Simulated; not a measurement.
# TiPt (Pm-3m): further runs

The runs below take TiPt through single point, relaxation of cell and atoms, with PBE, LDA.

Everything below comes from runs of the program. Logs are shortened: lines on timing, memory, paths and dates and some standing lists are left out, and cuts for length are marked.

**1. The crystal as given**

Symmetry: Pm-3m, No. 221, cubic system. Conventional cell: a = 3.192 Å, b = 3.192 Å, c = 3.192 Å, α = 90.00°, β = 90.00°, γ = 90.00°. Pt (site symmetry m-3m) has 8 Ti at 2.76 Å as nearest neighbours. Around Ti (site symmetry m-3m) lie 8 Pt at 2.76 Å.

**2. Single point, PBE**

input.yaml reads:

```yaml
crystal:
  lattice:
    - [3.192, 0.0, 0.0]
    - [0.0, 3.192, 0.0]
    - [0.0, 0.0, 3.192]
  atoms:
    - { symbol: Pt, position: [0.0, 0.0, 0.0] }
    - { symbol: Ti, position: [0.5, 0.5, 0.5] }
kpoints:
  mp_grid: { grid: [8, 8, 8] }
scf:
  occupations: { method: gaussian, width: 0.02 }
hamiltonian:
  xc: pbe
  pseudopotentials: { kind: all_electron, lapw: { basis_error: 0.001 } }
output:
  forces: true
  stress: true
  eigenvalues: true
```

Potentials or basis: all-electron LAPW, scalar-relativistic.

On the command line:

```bash
> dft run input.yaml --threads 1 --pin off --max-ram 3072MiB --backend cpu --events-out ev --progress --plain --runs-dir out
```

Log:

```text
Warning: RAYON_NUM_THREADS=1 ignored (pool sized by the plan → 1); use --threads N
LAPW: plane waves up to 8.174 Å⁻¹, error target 1.0e-3 eV per atom; small_component_spin mean_spin; Ti in spheres of 1.342 Å, 12 of its electrons in bands, Dirac shells []; Pt in spheres of 1.422 Å, 42 of its electrons in bands, Dirac shells [] (how accurate: hamiltonian.pseudopotentials.lapw.basis_error, Limitations)
Engine: dft, aarch64-unknown-linux-gnu
Pseudopotentials: kind: all_electron
Pseudopotential: Pt, LAPW, valence charge 42, lapw/all_electron/scalar/gaussian/Pt, Koelling and Harmon's equation, gaussian nucleus
Pseudopotential: Ti, LAPW, valence charge 12, lapw/all_electron/scalar/gaussian/Ti, Koelling and Harmon's equation, gaussian nucleus
Functional definition: PBE
  parameter kappa = 0.804
  parameter beta = 0.06672455060314922
  exchange = pbe_x(kappa = kappa, mu = beta*pi^2/3)
  correlation = pbe_c(beta = beta)
Crystal: 2 atoms, lattice volume = 32.523 Å³
Basis set: ecut = 254.58927428493084 eV, 305 PW (Γ), exchange–correlation at level 2
Bands: 33, of which v1, the nominal top of the filled ones, is band 27 counted from 1 (26 counted from 0)
Symmetry: 48 space group operations
Space group: Pm-3m (ITA 221), of the structure as read, at distance tolerance 3.2e-5 Å
k-points: 35 of 512
Non-local potential: Pt, projectors of the file, none
Non-local potential: Ti, projectors of the file, none
Initial density: superposition of atomic densities (chi_scale 0.1, normalization cell, long waves kept (reshape's long-wave potential 0.00 eV rms))
Initial wavefunctions: plane waves of lowest kinetic energy (no species holds an atomic orbital)
Functional: x = pbe(κ = 0.804, μ = 0.2195149727645171), c = pbe(β = 0.06672455060314922)
iter 1 solved again at ethr=1.62e-3 eV; its pass at ethr=1.00e-1 eV (dr2=8.72e-1 eV) is discarded
SCF iter   1: F=—  HF=-524193.164366 eV  |F-HF|=—  |Δ(HF+E_count)|=         —  Δρ=4.66e-2  dr2=8.73e-1  ethr=1.62e-3  ⟨swp⟩=2.0  Hψ=7464  notcnv=0
preconditioner: auto → Resta (q_TF=auto, 2.969 Å⁻¹)  ε∞=15.9  [insulator: Δε(μ)=0.034 eV  Ē_g=6.314 eV  σ=0.020 eV  W_gap=0.63  n_scr=18 (ndim 8)  ℏωp=24.4 eV  f_vac=0.000  D(μ)=3.03/eV (n_scr^D=32)  ε∞_Penn≈15.9]
SCF iter   2: F=—  HF=-524193.443823 eV  |F-HF|=—  |Δ(HF+E_count)|=   2.79e-1  Δρ=5.93e-2  dr2=2.17e0  ethr=1.62e-3  ⟨swp⟩=2.7  Hψ=3483  notcnv=0
iter 3 solved again at ethr=1.35e-4 eV; its pass at ethr=1.62e-3 eV (dr2=7.31e-2 eV) is discarded
SCF iter   3: F=—  HF=-524192.228036 eV  |F-HF|=—  |Δ(HF+E_count)|=    1.22e0  Δρ=1.27e-2  dr2=7.31e-2  ethr=1.35e-4  ⟨swp⟩=2.0  Hψ=5951  notcnv=0
SCF iter   4: F=—  HF=-524192.208804 eV  |F-HF|=—  |Δ(HF+E_count)|=         —  Δρ=5.76e-3  dr2=8.08e-3  ethr=1.35e-4  ⟨swp⟩=2.0  Hψ=3613  notcnv=0
the basis was enlarged: its passes take 67.0 KiB over the memory plan, 1 of 1 planned eigensolver slots
SCF iter   5: F=—  HF=-524192.211303 eV  |F-HF|=—  |Δ(HF+E_count)|=   2.50e-3  Δρ=4.13e-3  dr2=1.04e-2  ethr=1.50e-5  ⟨swp⟩=2.0  Hψ=3544  notcnv=0
SCF iter   6: F=—  HF=-524192.209169 eV  |F-HF|=—  |Δ(HF+E_count)|=   2.13e-3  Δρ=1.72e-3  dr2=1.78e-3  ethr=1.50e-5  ⟨swp⟩=2.0  Hψ=3308  notcnv=0
SCF iter   7: F=—  HF=-524192.208767 eV  |F-HF|=—  |Δ(HF+E_count)|=   4.03e-4  Δρ=4.44e-4  dr2=8.83e-5  ethr=3.29e-6  ⟨swp⟩=2.0  Hψ=3404  notcnv=0
SCF iter   8: F=—  HF=-524192.208732 eV  |F-HF|=—  |Δ(HF+E_count)|=   3.45e-5  Δρ=1.44e-4  dr2=6.10e-6  ethr=1.64e-7  ⟨swp⟩=2.0  Hψ=3404  notcnv=0
SCF iter   9: F=—  HF=-524192.208733 eV  |F-HF|=—  |Δ(HF+E_count)|=   8.45e-7  Δρ=7.03e-5  dr2=2.90e-6  ethr=1.13e-8  ⟨swp⟩=2.0  Hψ=3404  notcnv=0
SCF iter  10: F=-524192.208732 eV  HF=-524192.208733 eV  |F-HF|=1.49e-8  |Δ(HF+E_count)|=   6.20e-7  Δρ=7.44e-6  dr2=9.05e-9  ethr=5.38e-9  ⟨swp⟩=2.0  Hψ=3404  notcnv=0
SCF 1 converged in 10 iterations: F = -524192.208732 eV  dr2 = 9.05e-9
SCF converged after 10 iterations
Free energy (F): -524192.208732 eV
Harris-Foulkes:  -524192.208733 eV  (|F-HF|=1.49e-8)
Internal energy: -524192.207970 eV  (E = F + TS)
E sigma→0 (E₀):  -524192.208351 eV
Entropy (-TS):   -0.000762 eV (-0.381 meV/atom)
Fermi energy:    21.094962 eV
--- Per-component energies (eV) ---
  E_band       = -3720.329706
  E_kinetic    = 592348.001489
  E_xc         = -10841.641420
  E_electrostatic = -1105698.568039  (all electrons and nuclei)
  E_smearing   = -0.000762  (= −TS)
  E_closure    = 0.000000  (closes the sum)
  E_atoms      = -524177.838881  (free atoms, spherical and without spin; not in F)
  Σ components = -524192.208732   (vs F -524192.208732, Δ=0.00e0)
  Basis errors (estimates in eV, not in F): energy 2.1e-4 per atom: plane waves 1.7e-4 (9.0e-5 summed), levels above the bands 0.0e0, relativity 3.7e-8, radial functions 3.8e-5, core shells 2.2e-7; eigenvalues (radial functions only) 1.4e-6; not estimated: angular momenta, meshes, grids; target (lapw.basis_error) 1.0e-3; muffin-tin radii Ti 1.342 Å, Pt 1.422 Å
--- Forces (eV/Å), atoms counted from 1 ---
  atom   1  Pt    -0.00000000     0.00000000     0.00000000
  atom   2  Ti    -0.00000000     0.00000000    -0.00000000
  max |Σ_I F_I| component: 6.38e-30 eV/Å
--- Stress (GPa, compression-positive) ---
       -1.981148       0.000000       0.000000
        0.000000      -1.981148       0.000000
        0.000000       0.000000      -1.981148
  P = ⅓ Tr σ = -1.9811 GPa (-19.811 kbar)
--- Band table (eV; the first three rows and the last of 35) ---
  k-point 0: bands = ["-282.4462", "-282.4462", "-282.4462", "-282.4300", "-282.4300", "-77.6333", "-46.1876", "-46.1755", "-46.1755", "-46.1755", "-46.1660", "-46.1660", "-46.1660", "-36.4913", "-31.8263", "-31.8263", "-31.8263", "-12.6538", "-12.6538", "-12.6538", "12.5235", "15.5803", "15.5803", "18.1762", "18.1762", "18.1762", "21.7632", "21.7632", "23.3177", "23.3177", "23.3177", "28.5564", "28.5564"]
  k-point 1: bands = ["-282.4462", "-282.4462", "-282.4462", "-282.4300", "-282.4300", "-77.6331", "-46.1876", "-46.1755", "-46.1755", "-46.1755", "-46.1661", "-46.1660", "-46.1660", "-36.4900", "-31.8327", "-31.8257", "-31.8257", "-12.6775", "-12.6529", "-12.6529", "12.8150", "15.6941", "15.7660", "18.1138", "18.1138", "18.2453", "21.5533", "21.8277", "22.8847", "22.8847", "23.2025", "27.3312", "29.3623"]
  k-point 2: bands = ["-282.4462", "-282.4462", "-282.4462", "-282.4300", "-282.4300", "-77.6327", "-46.1876", "-46.1755", "-46.1754", "-46.1754", "-46.1662", "-46.1660", "-46.1660", "-36.4868", "-31.8479", "-31.8241", "-31.8241", "-12.7342", "-12.6507", "-12.6507", "13.6151", "16.0029", "16.2601", "17.9685", "17.9685", "18.4250", "21.0166", "21.8504", "22.1029", "22.1029", "22.9127", "25.2173", "31.2347"]
  k-point 34: bands = ["-282.4462", "-282.4462", "-282.4462", "-282.4300", "-282.4300", "-77.6296", "-46.1876", "-46.1753", "-46.1753", "-46.1753", "-46.1662", "-46.1662", "-46.1662", "-36.4523", "-31.8668", "-31.8668", "-31.8668", "-12.7786", "-12.7786", "-12.7786", "16.4431", "16.4431", "16.4431", "19.2004", "19.2004", "19.2004", "19.7161", "19.7161", "23.3150", "23.3150", "24.9983", "29.2545", "29.2545"]
```

Run time: 13 s. Hardware: 1 thread of Arm Neoverse V1, shared host; peak memory 0.32 GiB.

Results:

```
Free energy            : -524192.2087 eV
Pressure               : -2.0 GPa
Band gap on the k mesh : none (metal or under the smearing width)
```

Levels at points of the mesh, in eV from the Fermi level:
```
              k point  band 23  band 24  band 25  band 26  band 27  band 28  band 29  band 30  band 31  band 32
   (0.00, 0.00, 0.00)    -5.51    -2.92    -2.92    -2.92     0.67     0.67     2.22     2.22     2.22     7.46
  (0.00, 0.00, -0.50)    -3.76    -3.32    -3.32    -2.37    -0.96    -0.68     0.20     0.20     1.37     2.71
 (0.00, -0.50, -0.50)    -4.10    -4.10    -1.44    -0.83     0.07     0.07     1.06     2.16     2.45     2.45
(-0.50, -0.50, -0.50)    -4.65    -1.89    -1.89    -1.89    -1.38    -1.38     2.22     2.22     3.90     8.16
```

Spin-orbit coupling is left out, which matters for the levels of Pt.

**3. Single point, PBE**

input.yaml, as its differences from that of step 2:

```diff
@@ -11,3 +11,3 @@
 scf:
-  occupations: { method: gaussian, width: 0.02 }
+  occupations: { method: gaussian, width: 0.05 }
 hamiltonian:
```

Potentials or basis: all-electron LAPW, scalar-relativistic.

On the command line:

```bash
> dft run input.yaml --threads 1 --pin off --max-ram 3072MiB --backend cpu --events-out ev --progress --plain --runs-dir out
```

Log:

```text
Warning: RAYON_NUM_THREADS=1 ignored (pool sized by the plan → 1); use --threads N
LAPW: plane waves up to 8.174 Å⁻¹, error target 1.0e-3 eV per atom; small_component_spin mean_spin; Ti in spheres of 1.342 Å, 12 of its electrons in bands, Dirac shells []; Pt in spheres of 1.422 Å, 42 of its electrons in bands, Dirac shells [] (how accurate: hamiltonian.pseudopotentials.lapw.basis_error, Limitations)
Engine: dft, aarch64-unknown-linux-gnu
Pseudopotentials: kind: all_electron
Pseudopotential: Pt, LAPW, valence charge 42, lapw/all_electron/scalar/gaussian/Pt, Koelling and Harmon's equation, gaussian nucleus
Pseudopotential: Ti, LAPW, valence charge 12, lapw/all_electron/scalar/gaussian/Ti, Koelling and Harmon's equation, gaussian nucleus
Functional definition: PBE
  parameter kappa = 0.804
  parameter beta = 0.06672455060314922
  exchange = pbe_x(kappa = kappa, mu = beta*pi^2/3)
  correlation = pbe_c(beta = beta)
Crystal: 2 atoms, lattice volume = 32.523 Å³
Basis set: ecut = 254.58927428493084 eV, 305 PW (Γ), exchange–correlation at level 2
[... 36 lines left out ...]
  E_electrostatic = -1105698.559299  (all electrons and nuclei)
  E_smearing   = -0.003582  (= −TS)
  E_closure    = 0.000000  (closes the sum)
  E_atoms      = -524177.838881  (free atoms, spherical and without spin; not in F)
  Σ components = -524192.210271   (vs F -524192.210271, Δ=0.00e0)
  Basis errors (estimates in eV, not in F): energy 2.1e-4 per atom: plane waves 1.7e-4 (9.0e-5 summed), levels above the bands 0.0e0, relativity 3.7e-8, radial functions 3.8e-5, core shells 2.2e-7; eigenvalues (radial functions only) 1.4e-6; not estimated: angular momenta, meshes, grids; target (lapw.basis_error) 1.0e-3; muffin-tin radii Ti 1.342 Å, Pt 1.422 Å
--- Forces (eV/Å), atoms counted from 1 ---
  atom   1  Pt    -0.00000000     0.00000000    -0.00000000
  atom   2  Ti    -0.00000000    -0.00000000     0.00000000
  max |Σ_I F_I| component: 1.05e-29 eV/Å
--- Stress (GPa, compression-positive) ---
       -1.973416       0.000000       0.000000
        0.000000      -1.973416       0.000000
        0.000000       0.000000      -1.973416
  P = ⅓ Tr σ = -1.9734 GPa (-19.734 kbar)
--- Band table (eV; the first three rows and the last of 35) ---
  k-point 0: bands = ["-282.4479", "-282.4479", "-282.4479", "-282.4318", "-282.4318", "-77.6351", "-46.1892", "-46.1772", "-46.1772", "-46.1772", "-46.1678", "-46.1678", "-46.1678", "-36.4938", "-31.8279", "-31.8279", "-31.8279", "-12.6562", "-12.6562", "-12.6562", "12.5234", "15.5795", "15.5795", "18.1752", "18.1752", "18.1752", "21.7615", "21.7615", "23.3158", "23.3158", "23.3158", "28.5562", "28.5562"]
  k-point 1: bands = ["-282.4479", "-282.4479", "-282.4479", "-282.4318", "-282.4318", "-77.6349", "-46.1892", "-46.1772", "-46.1772", "-46.1772", "-46.1679", "-46.1678", "-46.1678", "-36.4925", "-31.8343", "-31.8273", "-31.8273", "-12.6798", "-12.6553", "-12.6553", "12.8148", "15.6933", "15.7652", "18.1128", "18.1128", "18.2442", "21.5516", "21.8260", "22.8830", "22.8830", "23.2006", "27.3308", "29.3619"]
  k-point 2: bands = ["-282.4479", "-282.4479", "-282.4479", "-282.4318", "-282.4318", "-77.6345", "-46.1892", "-46.1772", "-46.1772", "-46.1772", "-46.1680", "-46.1678", "-46.1678", "-36.4893", "-31.8495", "-31.8257", "-31.8257", "-12.7365", "-12.6531", "-12.6531", "13.6149", "16.0021", "16.2594", "17.9675", "17.9675", "18.4239", "21.0151", "21.8489", "22.1013", "22.1013", "22.9109", "25.2166", "31.2341"]
  k-point 34: bands = ["-282.4479", "-282.4479", "-282.4479", "-282.4318", "-282.4318", "-77.6314", "-46.1893", "-46.1771", "-46.1771", "-46.1771", "-46.1680", "-46.1680", "-46.1680", "-36.4549", "-31.8684", "-31.8684", "-31.8684", "-12.7809", "-12.7809", "-12.7809", "16.4423", "16.4423", "16.4423", "19.1994", "19.1994", "19.1994", "19.7149", "19.7149", "23.3130", "23.3130", "24.9980", "29.2533", "29.2533"]
```

Wall time 13 s (1 thread of Arm Neoverse V1, shared host); peak memory 0.32 GiB.

Results:

* Free energy: -524192.2103 eV
* Pressure: -2.0 GPa
* Band gap on the k mesh: none (metal or under the smearing width)

Levels at points of the mesh, in eV from the Fermi level:
```tsv
k point	band 24	band 25	band 26	band 27	band 28	band 29	band 30	band 31
(0.00, 0.00, 0.00)	-2.93	-2.93	-2.93	0.66	0.66	2.21	2.21	2.21
(0.00, 0.00, -0.50)	-3.33	-3.33	-2.38	-0.97	-0.70	0.19	0.19	1.36
(0.00, -0.50, -0.50)	-4.11	-1.45	-0.84	0.06	0.06	1.04	2.15	2.44
(-0.50, -0.50, -0.50)	-1.91	-1.91	-1.91	-1.39	-1.39	2.21	2.21	3.89
```

**4. Relaxation of cell and atoms, LDA**

input.yaml, as its differences from that of step 3:

```diff
@@ -11,5 +11,5 @@
 scf:
-  occupations: { method: gaussian, width: 0.05 }
+  occupations: { method: methfessel_paxton, width: 0.1 }
 hamiltonian:
-  xc: pbe
+  xc: lda
   pseudopotentials: { kind: all_electron, lapw: { basis_error: 0.001 } }
@@ -18,2 +18,5 @@
   stress: true
-  eigenvalues: true
+relax:
+  f_tol: 0.005
+  max_steps: 60
+  cell: {}
```

On the command line:

```bash
> dft run input.yaml --threads 1 --pin off --max-ram 3072MiB --backend cpu --events-out ev --progress --plain --runs-dir out
```

Run time: 51 s. Hardware: 1 thread of Arm Neoverse V1, shared host; peak memory 0.33 GiB.

It converged, with:

* Free energy: -523865.1274 eV
* Relaxed volume: 15.11 Å³/atom
* Relaxed cell: a = 3.115 Å, b = 3.115 Å, c = 3.115 Å, α = 90.00°, β = 90.00°, γ = 90.00°
* Space group after relaxing (to 0.05 Å): Pm-3m (No. 221)
* Energy gained by relaxing: 51.1 meV/atom
* Ionic steps: 5
* Pressure after relaxing: 0.0 GPa

Step by step:
```csv
step,energy change (eV),largest force (eV/Å),volume (Å³)
1,0.0000,0.0000,32.52
2,-0.1003,0.0000,30.52
3,-0.1021,0.0000,30.19
4,-0.1022,0.0000,30.23
5,-0.1022,0.0000,30.23
```

Final structure:
```
Pt Ti
1.0
     3.11515    0.00000    0.00000
     0.00000    3.11515    0.00000
     0.00000    0.00000    3.11515
Pt Ti
1 1
Direct
  0.00000 0.00000 0.00000
  0.50000 0.50000 0.50000
```

**5. Overview**

| task | level | cell | cutoff (eV) | smearing | gap on the mesh (eV) | pressure (GPa) |
| --- | --- | --- | --- | --- | --- | --- |
| single point | PBE | as given | 255 | gaussian 0.02 eV | none | -2.0 |
| single point | PBE | as given | 255 | gaussian 0.05 eV | none | -2.0 |
| relaxation of cell and atoms | LDA | relaxed | - | methfessel-paxton 0.1 eV | - | 0.0 |

Alike in all rows: potentials or basis all-electron LAPW, scalar-relativistic; no spin polarisation; k mesh 8 × 8 × 8; basis error allowed 0.001 eV/atom.

Compare energies only between runs with the same functional and basis.
